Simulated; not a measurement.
The calculation used DFT PBE, scalar-relativistic, plane waves, PAW. All cells share a 420 eV cutoff and Γ-centred k meshes spaced at most about 0.3 Å⁻¹ (about 0.25 or finer for metals, 2π included). Collinear spin in cells that started with moments and kept them past the coarse steps, no spin elsewhere.

Energies over the elements count from the elements' standard structures at the same level, with no fitted energy shifts.

A relaxed structure of GaNi3 has 11.52 Å³/atom, −0.28 eV/atom against the elements, no gap on its mesh, a net moment of 0.20 μB/atom:

```cif
data_structure
_symmetry_space_group_name_H-M 'Pm-3m'
_symmetry_Int_Tables_number 221
_cell_length_a 3.5848
_cell_length_b 3.5848
_cell_length_c 3.5848
_cell_angle_alpha 90.000
_cell_angle_beta 90.000
_cell_angle_gamma 90.000
_cell_volume 46.07
loop_
_atom_site_label
_atom_site_type_symbol
_atom_site_symmetry_multiplicity
_atom_site_Wyckoff_symbol
_atom_site_fract_x
_atom_site_fract_y
_atom_site_fract_z
_atom_site_occupancy
Ga1 Ga 1 a 0.00000 0.00000 0.00000 1
Ni1 Ni 3 c 0.50000 0.00000 0.50000 1
```

Question: Al takes the place of Ga on the same sites, and the cell is relaxed. What changes?

Answer: AlNi3 has a = 3.567 Å: 11.34 Å³/atom, −0.43 eV/atom against the elements, no gap on its mesh, a net moment of 0.18 μB/atom. The volume per atom changes by -1.5 % and the formation energy by -0.15 eV/atom (from unrounded values). Covalent radii: Ga 1.22 Å, Al 1.21 Å; electronegativities 1.81 and 1.61. Al is surrounded by 12 Ni at 2.52 Å; Ni has 4 Al at 2.52 Å and 8 Ni at 2.52 Å.

```
Al Ni
1.0
     3.56676    0.00000    0.00000
     0.00000    3.56676    0.00000
     0.00000    0.00000    3.56676
Al Ni
1 3
Direct
  0.00000 0.00000 0.00000
  0.00000 0.50000 0.50000
  0.50000 0.00000 0.50000
  0.50000 0.50000 0.00000
```

The two cells were relaxed from separate starts that ended on the same group and sites; both derive from database cells. The magnetic state reached may not be the lowest. Some types were kept out of the candidates beforehand, so the set may lack a known form.

Of two of the runs behind this (PBE cell relaxation; inputs of 4 atoms), the shorter needed 98 s of wall time and the longer 3.3 min, on one thread of Arm Neoverse V1 or Intel Xeon Platinum 8259CL (Skylake/Cascade Lake). Launch command: `dft run input.yaml --threads 1 --pin off --max-ram 2560MiB --backend cpu --events-out ev --progress --plain --runs-dir out`. The hosts were shared with other jobs. The program was a development build.
